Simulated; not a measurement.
The system is SrPb.

```
Pb Sr
1.0
     2.50900   -6.11500    0.00000
     2.50900    6.11500    0.00000
     0.00000    0.00000    4.64800
Pb Sr
2 2
Direct
  0.42200 0.57800 0.25000
  0.57800 0.42200 0.75000
  0.13200 0.86800 0.25000
  0.86800 0.13200 0.75000
```

| Property | Result |
| --- | --- |
| Program | unnamed code |
| Task | single point |
| Functional | PBE |
| Potentials or basis | built-in PAW |
| Cutoff | 420 eV (not typed: the program's choice for these potentials) |
| k mesh | 6 × 6 × 6 |
| Occupations | fermi-dirac, width 0.05 eV |
| Spin | no spin polarisation |

On this cell: pressure 2.1 GPa; largest force 0.783 eV/Å; band gap on the k mesh none (metal or under the smearing width).

The same run follows on a disturbed copy (atoms moved at random, drawn with an rms of 0.05 Å):

```
Pb Sr
1.0
     2.50900   -6.11500    0.00000
     2.50900    6.11500    0.00000
     0.00000    0.00000    4.64800
Pb Sr
2 2
Direct
  0.42673 0.58400 0.25534
  0.57086 0.41654 0.74610
  0.12622 0.85864 0.24701
  0.87076 0.13486 0.74034
```

Q: What changes?

A: The energy (extrapolated to zero smearing) moves by +2.3 meV/atom; pressure 2.1 GPa; largest force 0.846 eV/Å; band gap on the k mesh none (metal or under the smearing width).

Forces in eV/Å, atoms in the order of the input:
```
Pb  -0.047  0.754 -0.318
Pb  -0.002 -0.823  0.195
Sr   0.059 -0.143 -0.030
Sr  -0.010  0.212  0.153
```

Stress tensor (GPa, compression positive):
```
 1.67 -0.15  0.00
-0.15  2.11 -0.28
 0.00 -0.28  2.60
```

Run times: of two timed runs behind this (PBE single point; inputs of 4 atoms), the shorter took 12 s of wall time and the longer 38 s, on one thread of Intel Xeon at 2.3 GHz. Launch command: `dft run input.yaml --threads 1 --pin off --max-ram 3584MiB --backend cpu --events-out ev --progress --plain --runs-dir out`. The hosts were shared with other jobs. The program was a development build.
